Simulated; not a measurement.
**What a change of settings does to a run on MnNi₃**

The cell comes from COD entry 1523338, which wasn't checked; take it as a given geometry.

First run: DFT, PBE, all-electron LAPW, scalar-relativistic.

Command: `dft run input.yaml --threads 1 --pin off --max-ram 6144MiB --backend cpu --events-out ev --progress --plain --runs-dir out` The run took 2.2 min on 1 thread of Intel(R) Xeon(R) Platinum 8488C (Sapphire Rapids), on a shared host, peak memory 0.97 GiB.

```yaml
crystal:
  lattice:
    - [3.593, 0.0, 0.0]
    - [0.0, 3.593, 0.0]
    - [0.0, 0.0, 3.593]
  atoms:
    - { symbol: Mn, position: [0.0, 0.0, 0.0], spin: 4.0 }
    - { symbol: Ni, position: [0.0, 0.5, 0.5], spin: 1.5 }
    - { symbol: Ni, position: [0.5, 0.0, 0.5], spin: 1.5 }
    - { symbol: Ni, position: [0.5, 0.5, 0.0], spin: 1.5 }
magnetization:
  spin_polarized: true
kpoints:
  mp_grid: { grid: [11, 11, 11] }
  band_path:
    path:
      - [0.0, 0.0, 0.0]
      - [0.0, 0.5, 0.0]
      - [0.5, 0.5, 0.0]
      - [0.0, 0.0, 0.0]
      - [0.5, 0.5, 0.5]
      - [0.0, 0.5, 0.0]
      - [0.5, 0.5, 0.5]
      - [0.5, 0.5, 0.0]
    npoints: 14
scf:
  occupations: { method: fermi_dirac, width: 0.05 }
hamiltonian:
  xc: pbe
  pseudopotentials: { kind: all_electron, lapw: { basis_error: 0.001 } }
output:
  forces: true
  stress: true
  eigenvalues: true
  populations: true
  dos: { projected: true, de: 0.2, e_range: [-14, 8] }
```

Result: converged; pressure -3.87 GPa; moment 4.91 μB; 11 SCF iterations.

The input is then changed:

```diff
@@ -12,5 +12,5 @@
   spin_polarized: true
 kpoints:
-  mp_grid: { grid: [11, 11, 11] }
+  mp_grid: { grid: [11, 11, 11], shift: [0.5, 0.5, 0.5] }
   band_path:
     path:
@@ -34,4 +34,3 @@
   eigenvalues: true
   populations: true
-  dos: { projected: true, de: 0.2, e_range: [-14, 8] }
```

Q: What does the second run give?

A: It converged; energy at zero smearing +0.5 meV/atom from the first run; pressure -3.72 GPa; moment 4.95 μB; 11 SCF iterations.

The results part of its log:

```
SCF 1 converged in 11 iterations: F = -155677.151935 eV  dr2 = 4.10e-9
NSCF: frozen V_eff on 99 k-points
SCF converged after 11 iterations
Magnetization: 4.9500 μB (36.9750 up, 32.0250 down)
Absolute magnetization: 5.4034 μB (∫|ρ↑−ρ↓|)
Spin contamination: 0.1683 ħ² per cell (⟨S²⟩ above its minimum at these occupations)
Per-site moments (μB) at R_I (Å): [(3.3179694525868086, 1.270317313472428), (0.5641853817822753, 1.270317313472428), (0.5641853817822753, 1.270317313472428), (0.5641853817822753, 1.270317313472428)]
Free energy (F): -155677.151935 eV
Harris-Foulkes:  -155677.151935 eV  (|F-HF|=1.30e-8)
Internal energy: -155677.120585 eV  (E = F + TS)
E sigma→0 (E₀):  -155677.136260 eV
Entropy (-TS):   -0.031350 eV (-7.837 meV/atom)
Fermi energy:    17.426136 eV
--- Per-component energies (eV) ---
  E_band       = -1081.509188
  E_kinetic    = 158062.396060
  E_xc         = -6616.662100
  E_electrostatic = -307122.854545  (all electrons and nuclei)
  E_smearing   = -0.031350  (= −TS)
  E_closure    = 0.000000  (closes the sum)
  E_atoms      = -155646.004031  (free atoms, spherical and without spin; not in F)
  Σ components = -155677.151935   (vs F -155677.151935, Δ=0.00e0)
  Basis errors (estimates in eV, not in F): energy 2.4e-4 per atom: plane waves 2.0e-4 (9.8e-5 summed), levels above the bands 2.9e-122, relativity 5.4e-9, radial functions 4.8e-5, core shells 8.9e-9; eigenvalues (radial functions only) 7.4e-7; not estimated: angular momenta, meshes, grids; target (lapw.basis_error) 1.0e-3; muffin-tin radii Mn 1.270 Å, Ni 1.270 Å
--- Forces (eV/Å), atoms counted from 1 ---
  atom   1  Mn     0.00000000     0.00000000     0.00000000
  atom   2  Ni     0.00000000    -0.00000000     0.00000000
  atom   3  Ni     0.00000000    -0.00000000    -0.00000000
  atom   4  Ni     0.00000000     0.00000000     0.00000000
  max |Σ_I F_I| component: 1.45e-30 eV/Å
--- Stress (GPa, compression-positive) ---
       -3.724189       0.000000       0.000000
        0.000000      -3.724189       0.000000
        0.000000       0.000000      -3.724189
  P = ⅓ Tr σ = -3.7242 GPa (-37.242 kbar)
--- Band table (eV; the first three rows and the last of 112) ---
  k-point 0 ↑: bands = ["-86.0278", "-86.0033", "-86.0033", "-63.1005", "-46.4549", "-46.4527", "-46.4527", "-46.3819", "-46.3819", "-46.3804", "-46.3415", "-46.3392", "-46.3392", "-31.8375", "-31.8374", "-31.8374", "8.8717", "12.7449", "12.7449", "13.3042", "13.4516", "13.4516", "13.4562", "15.2000", "15.2402", "15.2402", "16.3172", "16.3172", "16.7831", "16.8612", "16.8612", "16.9450", "17.1489", "17.1489", "17.3529", "17.4660", "17.4660", "19.8596", "19.8596", "19.9024", "26.5520", "26.5520", "27.0486", "30.7934", "30.7934", "31.2753", "31.5916"]
  k-point 1 ↑: bands = ["-86.0269", "-86.0042", "-86.0033", "-63.1005", "-46.4535", "-46.4501", "-46.4471", "-46.3838", "-46.3826", "-46.3794", "-46.3468", "-46.3410", "-46.3404", "-31.8386", "-31.8375", "-31.8375", "9.0792", "12.8010", "12.8507", "13.3767", "13.5152", "13.5238", "13.5311", "15.1279", "15.2947", "15.2979", "16.2465", "16.3469", "16.5577", "16.5647", "16.7225", "16.9319", "17.0561", "17.0695", "17.0705", "17.2517", "17.4790", "18.9754", "20.4608", "20.4819", "26.6104", "26.8762", "28.0411", "29.7506", "30.0288", "31.0992", "31.4511"]
  k-point 2 ↑: bands = ["-86.0252", "-86.0058", "-86.0033", "-63.1005", "-46.4492", "-46.4453", "-46.4381", "-46.3863", "-46.3841", "-46.3788", "-46.3556", "-46.3441", "-46.3437", "-31.8406", "-31.8376", "-31.8376", "9.4862", "12.8466", "13.0443", "13.5219", "13.6417", "13.6683", "13.6776", "14.9823", "15.4097", "15.4119", "16.0506", "16.0549", "16.1173", "16.4050", "16.5825", "16.7168", "16.8585", "16.8884", "16.9496", "17.0858", "17.4817", "17.8560", "21.3588", "21.3735", "26.7368", "26.9802", "28.5002", "28.7527", "29.9529", "30.2910", "30.9841"]
  k-point 55 ↓: bands = ["-85.2343", "-85.2343", "-85.2343", "-59.4960", "-45.7134", "-45.7044", "-45.7044", "-45.7044", "-45.6012", "-45.6012", "-45.6012", "-45.5609", "-45.5609", "-28.3143", "-28.3143", "-28.3143", "13.4122", "13.4122", "13.4122", "13.5738", "15.8460", "15.8460", "15.8460", "16.0435", "16.0435", "16.0435", "16.3317", "16.3317", "17.0663", "17.3445", "17.3445", "17.3445", "17.6777", "17.6777", "17.6777", "19.0454", "19.0454", "19.0454", "19.7857", "19.7857", "24.0872", "24.0872", "24.0872", "24.7172", "38.2363", "38.2363", "38.2363"]
--- Löwdin populations: 4 sites ---
  site symbol       q [e]    m [muB]
     0     Mn     24.7529     3.4539
     1     Ni     27.7914     0.5493
     2     Ni     27.7914     0.5493
     3     Ni     27.7914     0.5493
  spilling = 0.008010 (of n_electrons = 109.000000)
```
